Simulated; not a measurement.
ZnO (P6_3mc), a sublattice moved along a line

Theory: DFT PBE, scalar-relativistic, plane waves, PAW. Settings: plane waves to 420 eV, k-mesh 12×12×6 (Γ-centred), Gaussian smearing 0.05 eV. No spin polarisation. Energies are free energies at this smearing, counted from the undisturbed cell; pressure is positive in compression.

The undisturbed cell (as given, not relaxed at this level; it stands at 4.9 GPa):

```
Zn O
1.0
     3.24940    0.00000    0.00000
    -1.62470    2.81406    0.00000
     0.00000    0.00000    5.20380
Zn O
2 2
Direct
  0.33333 0.66667 0.00000
  0.66667 0.33333 0.50000
  0.33333 0.66667 0.38210
  0.66667 0.33333 0.88210
```

Every O atom is moved by x along the Cartesian unit vector (0.000, 1.000, 0.000); the cell and all other atoms stay fixed.

| x (Å) | ΔE (meV/cell) | force along x on the moved atoms (eV/Å) | pressure (GPa) | gap on the mesh (eV) |
| --- | --- | --- | --- | --- |
| -0.5000 | 2667.1 | 14.40 | 29.5 | 1.10 |
| -0.2500 | 506.1 | 4.44 | 10.3 | 0.97 |
| 0.0000 | 0.0 | 0.00 | 4.9 | 0.80 |
| 0.0625 | 28.8 | -0.93 | 5.3 | 0.82 |
| 0.1250 | 117.5 | ? | ? | 0.86 |
| 0.1875 | 272.7 | -3.07 | 7.9 | 0.92 |
| 0.3125 | 834.7 | -6.14 | 13.5 | 1.02 |
| 0.3750 | 1282.1 | -8.26 | ? | ? |
| 0.4375 | 1879.3 | -10.96 | 22.9 | 1.08 |

By symmetry 0.5000 repeats -0.5000, -0.3750 repeats 0.3750, 0.2500 repeats -0.2500, -0.1250 repeats 0.1250 in energy; the slope of the energy along the path changes sign there.

Q: Give the withheld values.

A: force along x on the moved atoms (eV/Å) at x (Å) = 0.1250: -1.93; pressure (GPa) at x (Å) = 0.1250: 6.2; pressure (GPa) at x (Å) = 0.3750: 17.7; gap on the mesh (eV) at x (Å) = 0.3750: 1.05.

Run times: 9 of the runs behind this (PBE single point; inputs of 4 atoms) took 9.7 to 32 s of wall time each (median 24 s), on one thread of AMD EPYC 7R43 (Zen 3) or Arm Neoverse V1. Launch command: `dft run input.yaml --threads 1 --pin off --max-ram 2560MiB --backend cpu --events-out ev --progress --plain --runs-dir out`. The hosts were shared, and the program was a development build.
